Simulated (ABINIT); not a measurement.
# SnS2 (Berndtite-2T) in ABINIT: the effect of functional

Crystal: SnS2 (Berndtite-2T).

```
CELL_PARAMETERS angstrom
3.63900 0.00000 0.00000
-1.81950 3.15147 0.00000
0.00000 0.00000 5.86800
ATOMIC_POSITIONS crystal
Sn 0.00000 0.00000 0.00000
S 0.66667 0.33333 0.75000
S 0.33333 0.66667 0.25000
```

Alike in all runs:

- Program: ABINIT 10.8.3 (patched build)
- Task: single point
- Potentials or basis: JTH PAW PBE v2.0
- Cutoff: 707 eV
- k mesh: 8 × 8 × 5
- Occupations: fermi-dirac, width 0.05 eV
- Spin: no spin polarisation

```csv
functional,gap on the mesh (eV),pressure (GPa)
PBE,1.46,4.1
LDA,?,?
PBEsol,1.37,1.0
RPBE,1.55,6.1
BLYP,1.44,8.6
AM05,1.41,1.3
revPBE,1.53,5.6
PW91,1.44,4.1
WC,1.36,1.2
```

Task: What does the run with functional LDA give?

Result: gap on the mesh 1.28 eV; pressure -0.8 GPa.

Caveats: spin-orbit coupling is left out, which moves the levels of the heavy elements; an odd mesh through Γ misses points on the zone boundary, where band edges often lie; this functional lacks dispersion, which binds the layers, so the pressure and a relaxed spacing across them are unreliable (some runs); the PAW data sets were made with another functional, which shifts forces and pressure a little (some runs).

Timing: 9 timed runs behind this (inputs of 3 atoms) took 49 to 62 s of wall time each (median 56 s), on one thread of Arm Neoverse V2. For example: LDA single point, 49 s; RPBE single point, 55 s; PBE single point, 56 s; revPBE single point, 56 s; AM05 single point, 61 s; PW91 single point, 62 s. This isn't a like-for-like benchmark. The hosts were shared, so the times are rough.
